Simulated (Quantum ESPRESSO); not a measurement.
AgAu:

```
CELL_PARAMETERS angstrom
2.93517 0.00000 0.00000
-1.46758 2.54193 0.00000
0.00000 0.00000 4.69691
ATOMIC_POSITIONS crystal
Au 0.66667 0.33333 0.00000
Ag 0.00000 0.00000 0.50000
```

The cell comes from a database or a generator and needn't be the stable form of this composition.

| Property | Result |
| --- | --- |
| Program | Quantum ESPRESSO 7.5 |
| Task | single point |
| Functional | PBEsol |
| Potentials or basis | GBRV 1.5 PBEsol |
| Cutoff | 762 eV |
| Density cutoff | 6095 eV |
| k mesh | 10 × 10 × 6 |
| Occupations | fermi-dirac, width 0.05 eV |
| Spin | no spin polarisation |

On this cell: pressure -5.2 GPa; largest force under 0.003 eV/Å; band gap on the k mesh none (metal or under the smearing width).

The same run follows on a disturbed copy (atoms moved at random, drawn with an rms of 0.05 Å):

```
Au Ag
1.0
     2.93517    0.00000    0.00000
    -1.46758    2.54193    0.00000
     0.00000    0.00000    4.69691
Au Ag
1 1
Cartesian
  1.4740 0.8076 -0.0127
  0.0365 0.0401 2.3651
```

What does the disturbed cell give?

The energy (extrapolated to zero smearing) moves by +2.9 meV/atom; pressure -5.1 GPa; largest force 0.203 eV/Å; band gap on the k mesh none (metal or under the smearing width).

Forces in eV/Å, atoms in the order of the input:
```
Au   0.037  0.064  0.189
Ag  -0.037 -0.064 -0.189
```

Stress tensor (GPa, compression positive):
```
-5.31  0.21  0.06
 0.21 -6.31  0.10
 0.06  0.10 -3.64
```

Timing: of two timed runs behind this (PBEsol single point; inputs of 2 atoms), the shorter needed 23 s of wall time and the longer 97 s, on 2 MPI ranks of Arm Neoverse V2. Launch command of the longer: `OMP_NUM_THREADS=1 mpirun -n 2 pw.x -nk 2 -in pw.in > pw.out`. The hosts were shared with other jobs, which can slow a run.
